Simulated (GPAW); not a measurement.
# BaO (Fm-3m) in GPAW: settings compared

Aim: see how the results for BaO move with the level of theory and the settings. Levels: PBE, PBEsol. Tasks: dielectric tensor, RPA correlation energy, G0W0 quasiparticle levels.

Everything below comes from runs of GPAW 26.7.0. Logs are shortened: lines on timing, memory, paths and dates and some standing lists are left out, and cuts for length are marked. The log counts tension as positive stress, the text compression.

### Step 1. The structure

The structure is cubic, space group Fm-3m (No. 225). Conventional cell: a = 5.608 Å, b = 5.608 Å, c = 5.608 Å, α = 90.00°, β = 90.00°, γ = 90.00°. Around Ba (site symmetry m-3m) lie 6 O at 2.80 Å. Around O (site symmetry m-3m) lie 6 Ba at 2.80 Å.

### Step 2. Dielectric tensor, PBE

Contents of run.py:

```python
import numpy as np
from ase import Atoms
from ase.dft.bandgap import bandgap
from ase.io import write
from gpaw import GPAW, PW
from gpaw.response.df import DielectricFunction

atoms = Atoms(['Ba', 'O'],
              cell=[[0.0, 2.8039352617, 2.8039352617],
                    [2.8039352617, 0.0, 2.8039352617],
                    [2.8039352617, 2.8039352617, 0.0]],
              scaled_positions=[[0.0, 0.0, 0.0],
                                [0.5, 0.5, 0.5]],
              pbc=True)

calc = GPAW(mode=PW(600),
            xc='PBE',
            kpts={'size': (7, 7, 7), 'gamma': True},
            occupations={'name': 'fermi-dirac', 'width': 0.001},
            nbands=16,
            convergence={'density': 1e-06},
            maxiter=150,
            txt='gpaw.txt')
atoms.calc = calc
energy = atoms.get_potential_energy()
calc.write('gs.gpw')
write('result.traj', atoms)
print(f'Energy: {energy:.6f} eV')
print('Fermi level:', round(calc.get_fermi_level(), 4), 'eV')
print(f'Gap: {bandgap(calc)[0]:.4f} eV, direct: {bandgap(calc, direct=True)[0]:.4f} eV')

for size in [(19, 19, 19)]:
    name = 'x'.join(str(n) for n in size)
    dense = calc.fixed_density(kpts={'size': size, 'gamma': True},
                               nbands=34, convergence={'bands': 28, 'eigenstates': 1e-7},
                               update_fermi_level=True, txt=f'dense-{name}.txt')
    dense.write(f'{name}.gpw', mode='all')
    df = DielectricFunction(f'{name}.gpw', frequencies=np.array([0.0]), hilbert=False, eta=0.001,
                            ecut=80, nbands=28, intraband=False, txt=f'df-{name}.txt')
    for xc in ['RPA']:
        for direction in ['x', 'y', 'z', [0, 1, 1], [1, 0, 1], [1, 1, 0]]:
            e0, e = df.get_macroscopic_dielectric_constant(xc=xc, direction=direction)
            print(f'{name} {xc} {direction}: {e0:.4f} without, {e:.4f} with local fields')
```

Potentials or basis: GPAW PAW data sets (gpaw-data 1.2.1), pw.

The run is started by

```bash
OMP_NUM_THREADS=1 python run.py
```

gpaw.txt:

```text
__  _  _
 | _ |_)|_||  |
 |__||  | ||/\| - 26.7.0

Input parameters:
  mode=PW(ecut=600.0),
  convergence={'density': 1e-06},
  kpts=MonkhorstPack(size=(7, 7, 7), gamma=True),
  maxiter=150,
  nbands=16,
  occupations=Occupations(name='fermi-dirac', width=0.001),
  xc=XC(name='PBE')

Diagonalizing LCAO Hamiltonian
Converting LCAO to pw mode

                O

       Ba

Atoms  # Å, Bohr magnetons
|   | symbol |        x |        y |        z |    initial magnetic moments |
|---|--------|----------|----------|----------|-----------------------------|
| 0 |     Ba | 0.000000 | 0.000000 | 0.000000 | ( 0.0000,  0.0000,  0.0000) |
| 1 |      O | 2.803935 | 2.803935 | 2.803935 | ( 0.0000,  0.0000,  0.0000) |

Unit cell  # Å
| periodic |        x |        y |        z |  lengths |    angles |
|----------|----------|----------|----------|----------|-----------|
|      yes | 0.000000 | 2.803935 | 2.803935 | 3.965363 | 60.000000 |
|      yes | 2.803935 | 0.000000 | 2.803935 | 3.965363 | 60.000000 |
|      yes | 2.803935 | 2.803935 | 0.000000 | 3.965363 | 60.000000 |

Number of symmetries: 48
Symmetry operations  # r_c * U_cc + t_c -> r_c
|    | kind |            matrix            |
|----|------|------------------------------|
|  0 |  σ   |  1, 0, 0,  1, 0,-1,  1,-1, 0 |
|  1 |  C2  |  1, 0, 0,  1,-1, 0,  1, 0,-1 |
|  2 |  E   |  1, 0, 0,  0, 1, 0,  0, 0, 1 |
|  3 |  σ   |  1, 0, 0,  0, 0, 1,  0, 1, 0 |
|  4 |  C4  |  1, 0,-1,  1, 0, 0,  1,-1, 0 |
|  5 |  S6  |  1, 0,-1,  1,-1, 0,  1, 0, 0 |
|  6 |  σ   |  1, 0,-1,  0, 1,-1,  0, 0,-1 |
|  7 |  C3  |  1, 0,-1,  0, 0,-1,  0, 1,-1 |
|  8 |  S6  |  1,-1, 0,  1, 0, 0,  1, 0,-1 |
|  9 |  C4  |  1,-1, 0,  1, 0,-1,  1, 0, 0 |
| 10 |  C3  |  1,-1, 0,  0,-1, 1,  0,-1, 0 |
| 11 |  σ   |  1,-1, 0,  0,-1, 0,  0,-1, 1 |
| 12 |  σ   |  0, 1, 0,  1, 0, 0,  0, 0, 1 |
| 13 |  C4  |  0, 1, 0,  0, 1,-1, -1, 1, 0 |
| 14 |  C3  |  0, 1, 0,  0, 0, 1,  1, 0, 0 |
| 15 |  S6  |  0, 1, 0, -1, 1, 0,  0, 1,-1 |
| 16 |  C2  |  0, 1,-1,  1, 0,-1,  0, 0,-1 |
| 17 |  σ   |  0, 1,-1,  0, 1, 0, -1, 1, 0 |
| 18 |  S4  |  0, 1,-1,  0, 0,-1,  1, 0,-1 |
| 19 |  C4  |  0, 1,-1, -1, 1, 0,  0, 1, 0 |
| 20 |  C3  |  0, 0, 1,  1, 0, 0,  0, 1, 0 |
| 21 |  σ   |  0, 0, 1,  0, 1, 0,  1, 0, 0 |
| 22 |  S6  |  0, 0, 1,  0,-1, 1, -1, 0, 1 |
| 23 |  C4  |  0, 0, 1, -1, 0, 1,  0,-1, 1 |
| 24 |  S4  |  0, 0,-1,  1, 0,-1,  0, 1,-1 |
| 25 |  C3  |  0, 0,-1,  0, 1,-1,  1, 0,-1 |
| 26 |  C2  |  0, 0,-1,  0,-1, 0, -1, 0, 0 |
| 27 |  S6  |  0, 0,-1, -1, 0, 0,  0,-1, 0 |
| 28 |  S4  |  0,-1, 1,  1,-1, 0,  0,-1, 0 |
| 29 |  C4  |  0,-1, 1,  0, 0, 1, -1, 0, 1 |
| 30 |  C2  |  0,-1, 1,  0,-1, 0,  1,-1, 0 |
| 31 |  σ   |  0,-1, 1, -1, 0, 1,  0, 0, 1 |
| 32 |  C3  |  0,-1, 0,  1,-1, 0,  0,-1, 1 |
| 33 |  S6  |  0,-1, 0,  0, 0,-1, -1, 0, 0 |
| 34 |  S4  |  0,-1, 0,  0,-1, 1,  1,-1, 0 |
| 35 |  C2  |  0,-1, 0, -1, 0, 0,  0, 0,-1 |
| 36 |  C2  | -1, 1, 0,  0, 1, 0,  0, 1,-1 |
| 37 |  S6  | -1, 1, 0,  0, 1,-1,  0, 1, 0 |
| 38 |  S4  | -1, 1, 0, -1, 0, 1, -1, 0, 0 |
| 39 |  C3  | -1, 1, 0, -1, 0, 0, -1, 0, 1 |
| 40 |  S6  | -1, 0, 1,  0, 0, 1,  0,-1, 1 |
| 41 |  C2  | -1, 0, 1,  0,-1, 1,  0, 0, 1 |
| 42 |  C3  | -1, 0, 1, -1, 1, 0, -1, 0, 0 |
| 43 |  S4  | -1, 0, 1, -1, 0, 0, -1, 1, 0 |
| 44 |  C2  | -1, 0, 0,  0, 0,-1,  0,-1, 0 |
| 45 |  i   | -1, 0, 0,  0,-1, 0,  0, 0,-1 |
| 46 |  σ   | -1, 0, 0, -1, 1, 0, -1, 0, 1 |
| 47 |  C2  | -1, 0, 0, -1, 0, 1, -1, 1, 0 |

BZ-sampling:
  Number of BZ points: 343
  Number of IBZ points: 20

  Monkhorst-Pack size: [7, 7, 7]
  Monkhorst-Pack shift: [0, 0, 0]

K-points  # in reciprocal-cell coordinates
|     |                                coordinates |     weight |
|-----|--------------------------------------------|------------|
|   0 | (  0.00000000,   0.00000000,   0.00000000) | 0.00291545 |
|   1 | (  0.14285714,   0.14285714,   0.00000000) | 0.01749271 |
|   2 | (  0.14285714,   0.14285714,   0.14285714) | 0.02332362 |
|   3 | (  0.28571429,   0.14285714,   0.14285714) | 0.03498542 |
|   4 | (  0.28571429,   0.28571429,   0.00000000) | 0.01749271 |
|   5 | (  0.28571429,   0.28571429,   0.14285714) | 0.06997085 |
|   6 | (  0.28571429,   0.28571429,   0.28571429) | 0.02332362 |
|   7 | (  0.42857143,  -0.28571429,  -0.28571429) | 0.03498542 |
|   8 | (  0.42857143,   0.28571429,  -0.42857143) | 0.13994169 |
|   9 | (  0.42857143,   0.28571429,  -0.28571429) | 0.06997085 |
| ... |                                            |            |
|  19 | (  0.42857143,   0.42857143,   0.42857143) | 0.02332362 |

Plane wave coefficients: 1483
Cutoff: 600.0 eV

Spin-components: 1 (collinear spins)
Bands:           16
Projectors:      11
Spin-degeneracy: 2
Datatype:        complex128

Parallelization:
  kpt:    1
  domain: 1
  band:   1

Density:
  Valence electrons: 16.0
  Components: 1
  Grid points: [24 24 24]
  Charge: 0.0  # |e|

Potential:
  Grid points: [24 24 24]

species:
  Ba:
    name:    Barium
    Z:       56.0
    valence: 10
    core:    46
    charge:  0.0  # [|e|]
    compensation charges:
      type: gauss
      rc: 0.37  # [Å]
      lmax: 2
    cutoffs:
      filter: 2.06  # [Å]
      core: 2.33  # [Å]
    projectors
    | kind |    occ | energy [eV] | rcut [Å] |
    |------|--------|-------------|----------|
    |   5s |  2.000 |     -33.644 |    1.164 |
    |   6s |  2.000 |      -3.229 |    1.164 |
    |   5p |  6.000 |     -18.744 |    1.164 |
    |    p |        |       0.000 |    1.164 |
    |    d |        |       0.000 |    1.164 |
    |    d |        |      27.211 |    1.164 |

    Using partial waves for Ba as LCAO basis

  O:
    name:    Oxygen
    Z:       8.0
    valence: 6
    core:    2
    charge:  0.0  # [|e|]
    compensation charges:
      type: gauss
      rc: 0.21  # [Å]
      lmax: 2
    cutoffs:
      filter: 1.17  # [Å]
      core: 0.83  # [Å]
    projectors
    | kind |    occ | energy [eV] | rcut [Å] |
    |------|--------|-------------|----------|
    |   2s |  2.000 |     -23.961 |    0.688 |
    |   2p |  4.000 |      -9.029 |    0.598 |
    |    s |        |       3.251 |    0.688 |
    |    p |        |      18.182 |    0.598 |
    |    d |        |       0.000 |    0.619 |

    Using partial waves for O as LCAO basis

Reference energy: -223318.694812  # eV

eigensolver:
  PPCG
  Converge bands: occupied
  niter=2

density mixing:
  MSR1-Mixer
  Pratt-step length: 0.05
  Maximum mixing coefficient: 0.75
  Old densities: 10
  SVD Regularization: 0.005
  Good broyden scale: 1.0
  Trust region scale: 1.0
  Backstep threshold: 4.0
  History deletion threshold: 6.0
  Fourier metric: weight=20.0, sigma=0.015

occupation numbers:
  Fermi-Dirac:
    width: 0.0010  # eV

poisson solver:
  ecut: 4800.0  # eV

xc functional:
  name: PBE with 2 nearest neighbor stencil

convergence criteria:
- Maximum integral of absolute [dens]ity change: 1e-06 electrons / valence electron
- Maximum [total energy] change in last 3 cyles: 0.0005 eV / valence electron
- Maximum integral of absolute [eigenst]ate change: 4e-08 eV^2 / valence electron
maximum number of iterations: 150

SCF iterations
|iter     | |      energy | eigst |  dens |
|---------|-|-------------|-------|-------|
|iter:   1| |  -13.767111 | +0.29 |       |
|iter:   2| |  -13.187977 | -1.97 | -0.89 |
|iter:   3| |  -11.983281 | -1.32 | -0.95 |
|iter:   4| |  -11.942305 | -2.31 | -1.37 |
|iter:   5| |  -11.944040 | -3.07 | -1.60 |
|iter:   6| |  -11.942935c| -4.16 | -2.33 |
|iter:   7| |  -11.943153c| -4.59 | -2.74 |
|iter:   8| |  -11.943151c| -6.38 | -3.40 |
|iter:   9| |  -11.943151c| -7.17 | -4.02 |
|iter:  10| |  -11.943151c| -7.82c| -4.81 |
|iter:  11| |  -11.943151c| -8.34c| -5.27 |
|iter:  12| |  -11.943151c| -9.53c| -6.27c|

Converged in 12 steps
Energy contributions relative to reference atoms: (reference = -223318.694812)

Energy contributions:
  Kinetic:          11.742897
  Coulomb:          -9.746511
  Zero:              0.102637
  External:          0.000000
  Xc:              -14.042175
  Entropy:          -0.000000
  Spinorbit:         0.000000
  ----------------------------
  Free energy:     -11.943151
  Extrapolated:    -11.943151

dipole moment: (-33.931584, -33.931584, -33.931584)  # |e|*Ang

Fermi level: 7.092
Eigenvalues  # (at kpt = [0.000, 0.000, 0.000])
| band index |      eig [eV] | occ [0-2] |
|------------|---------------|-----------|
|          0 |       -19.197 |     2.000 |
|          1 |        -8.205 |     2.000 |
|          2 |        -3.810 |     2.000 |
|          3 |        -3.810 |     2.000 |
|          4 |        -3.810 |     2.000 |
|          5 |         6.403 |     2.000 |
[... 8 lines left out ...]
|         14 |        16.357 |     0.000 |
|         15 |        24.798 |     0.000 |

Gap: 2.244 eV
Transition (v -> c):
  (s=0, k=15, n=7, [0.43, 0.43, -0.14]) -> (s=0, k=16, n=8, [0.43, 0.43, 0.00])
Direct/indirect transitions are different
Direct gap: 2.336 eV
Transition at: (s=0, k=16, n=7, [0.43, 0.43, 0.00])
# Writing to gs.gpw (mode='')
```

stdout:

```text
Energy: -11.943151 eV
Fermi level: 7.092 eV
Gap: 2.2444 eV, direct: 2.3360 eV
19x19x19 RPA x: 4.3888 without, 3.9877 with local fields
19x19x19 RPA y: 4.3888 without, 3.9877 with local fields
19x19x19 RPA z: 4.3888 without, 3.9877 with local fields
19x19x19 RPA [0, 1, 1]: 4.3888 without, 3.9877 with local fields
19x19x19 RPA [1, 0, 1]: 4.3888 without, 3.9877 with local fields
19x19x19 RPA [1, 1, 0]: 4.3888 without, 3.9877 with local fields
```

df-19x19x19.txt:

```text
FrequencyGridDescriptor(from 0.000 to 0.000 eV, 1 points)
FrequencyGridDescriptor(from 0.000 to 0.000 eV, 1 points)

Calculating chi0 body with:
    Ground state adapter containing:
    Number of spins: 1
    Number of kpoints: 6859
    Number of irreducible kpoints: 220
    Number of completely occupied states: 8
    Number of partially occupied states: 8

    Linear response parametrization:
    q_c: [0.0, 0.0, 0.0]
    Number of frequency points: 1
    Planewave cutoff: 80.0
    Number of bands: 28
    Number of planewaves: 65
    Broadening (eta): 0.001

Integrating chi0 body.

Symmetries of q_c:
    Direct symmetries (Uq -> q): 48
    Indirect symmetries (TUq -> q): 0
In total 48 allowed symmetries.

Integral kind: response function

Calculating chi0 optical extensions with:
    Ground state adapter containing:
    Number of spins: 1
    Number of kpoints: 6859
    Number of irreducible kpoints: 220
    Number of completely occupied states: 8
    Number of partially occupied states: 8

    Linear response parametrization:
    Number of frequency points: 1
    Planewave cutoff: 80.0
    Number of bands: 28
    Number of planewaves: 65
    Broadening (eta): 0.001
Integrating chi0 head and wings.

Symmetries of q_c:
    Direct symmetries (Uq -> q): 48
    Indirect symmetries (TUq -> q): 0
In total 48 allowed symmetries.

Integral kind: response function wings

Finished calculating chi0
```

Wall time 4.3 min (1 thread of Arm Neoverse V1, shared host); peak memory 0.55 GiB.

Results:

| Property | Result |
| --- | --- |
| Free energy | -11.9432 eV |
| Band gap on the k mesh | 2.24 eV, indirect (least direct gap 2.34 eV) |
| Electronic dielectric tensor (diagonal) | 3.99 |

Electronic dielectric tensor:
```
3.99 0.00 0.00
0.00 3.99 0.00
0.00 0.00 3.99
```

Caveat: the long-wavelength limit can be off by a per cent or two; spin-orbit coupling is left out, which moves the levels of the heavy elements; an odd mesh through Γ misses points on the zone boundary, where band edges often lie.

[end of part 1 of 2]
